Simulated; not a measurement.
**Does relaxation matter for the field gradients of CsCdCl3?**

Start: an entry of the Crystallography Open Database (COD).

Space group P6_3/mmc (No. 194); a = 7.4180, c = 18.3900 Å, γ = 120.00°.

```csv
site,Wyckoff,site symmetry,x,y,z
Cs1,4f,3m.,0.3333,0.6667,0.0910
Cs5,2b,-6m2,0.0000,0.0000,0.2500
Cd7,4f,3m.,0.3333,0.6667,0.8380
Cd11,2a,-3m.,0.0000,0.0000,0.0000
Cl13,6h,mm2,0.5090,0.0180,0.2500
Cl19,12k,.m.,0.8340,0.6680,0.0838
```

One atom of each set is listed.

Computed with an electronic-structure code: DFT, PBE, plane waves and PAW, scalar-relativistic, 420 eV cutoff, Γ-centred 5×5×2 k-points, Fermi–Dirac smearing 0.02 eV.

The largest force at the start is 0.57 eV/Å. Relaxing the ions at fixed cell moves them by 0.093 Å at most (atom 4, Cs) and 0.051 Å rms. End positions:

Cs1 (0.3333, 0.6667, 0.0860)
Cs5 (0.0000, 0.0000, 0.2500)
Cd7 (0.3333, 0.6667, 0.8388)
Cd11 (0.0000, 0.0000, 0.0000)
Cl13 (0.5037, 0.0073, 0.2500)
Cl19 (0.8342, 0.6684, 0.0820)

```json
{"site": "Cs1", "moved (Å)": "0.093", "first shell before": "12 Cl at 3.69–3.87 Å", "first shell after": "12 Cl at 3.71–3.76 Å", "V_zz before (10²¹ V/m²)": "1.36", "η before": "0.00"}
{"site": "Cs5", "moved (Å)": "0.000", "first shell before": "12 Cl at 3.71–3.73 Å", "first shell after": "12 Cl at 3.71–3.75 Å", "V_zz before (10²¹ V/m²)": "-0.020", "η before": "0.00"}
{"site": "Cd7", "moved (Å)": "0.015", "first shell before": "6 Cl at 2.59 Å", "first shell after": "6 Cl at 2.60–2.66 Å", "V_zz before (10²¹ V/m²)": "-0.29", "η before": "0.00"}
{"site": "Cd11", "moved (Å)": "0.000", "first shell before": "6 Cl at 2.63 Å", "first shell after": "6 Cl at 2.61 Å", "V_zz before (10²¹ V/m²)": "-0.33", "η before": "0.00"}
{"site": "Cl13", "moved (Å)": "0.068", "first shell before": "2 Cd at 2.59 Å, angle 77°", "first shell after": "2 Cd at 2.66 Å, angle 76°", "V_zz before (10²¹ V/m²)": "-7.44", "η before": "0.15"}
{"site": "Cl19", "moved (Å)": "0.033", "first shell before": "2 Cd at 2.59–2.63 Å, angle 178°", "first shell after": "2 Cd at 2.60–2.61 Å, angle 179°", "V_zz before (10²¹ V/m²)": "13.80", "η before": "0.02"}
```

Task: What are V_zz and η after the relaxation?

Result: 

```csv
site,V_zz after,η after,change of V_zz
Cs1,0.78,0.00,-0.58
Cs5,0.80,0.00,+0.82
Cd7,-0.15,0.00,+0.14
Cd11,<0.005,–,+0.33
Cl13,-7.67,0.32,-0.23
Cl19,13.95,0.01,+0.15
```

The largest change of V_zz is on Cs5, from -0.020 to 0.80. In per cent, |V_zz| changes by -42 on Cs, +1 to +3 on Cl (all sites that start above 0.5). Where |V_zz| stays above 0.1, η moves most on Cl13, from 0.15 to 0.32. V_zz changes sign on Cs5 (same axis).

Without spin–orbit coupling (the program notes it for Cd and Cs) the gradients can shift by some per cent, and by up to a factor of two, as the program warns.

Timing: of two timed runs behind this (inputs of 30 atoms), the shorter took 2.9 min of wall time and the longer 4.4 min, on one thread of Intel Xeon Platinum 8488C (Sapphire Rapids). Launch command: `dft run input.yaml --threads 1 --pin off --max-ram 3072MiB --backend cpu --events-out ev --progress --plain --runs-dir out`. The hosts were shared, and the program was a development build.
